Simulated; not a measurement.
The calculation used an electronic-structure code, DFT PBEsol, scalar-relativistic, plane waves, PAW.

Plane waves to 420 eV, a k mesh through Γ of 6×6×6 on the computed 3-atom cell and Gaussian smearing (0.02 eV); no spin polarisation.

```
CELL_PARAMETERS angstrom
-0.12393 3.85516 3.94132
3.69868 -0.01677 3.83416
3.80503 3.85435 -0.12312
ATOMIC_POSITIONS crystal
K 0.27064 0.23765 0.24575
K 0.72882 0.76463 0.76686
Se 0.00053 0.99772 0.98739
```

(1) Is this geometry at equilibrium? Which atom feels the largest force?

(2) Give all forces and the stress.

Results:

(1) It isn't. Atom 2 (K) feels (-0.26, -0.04, -0.01) eV/Å, 0.260 eV/Å in size.

(2)
```csv
atom,Fx,Fy,Fz
K1,0.116,-0.081,-0.063
K2,-0.256,-0.042,-0.006
Se3,0.140,0.123,0.069
```
Stress (GPa, compression positive):
```
-0.40  0.12  0.42
 0.12 -0.67  0.27
 0.42  0.27 -1.10
```

Run time: the PBEsol single point behind this (3 atoms in its input) took 14 s on one thread (processor not recorded). The program was a development build.
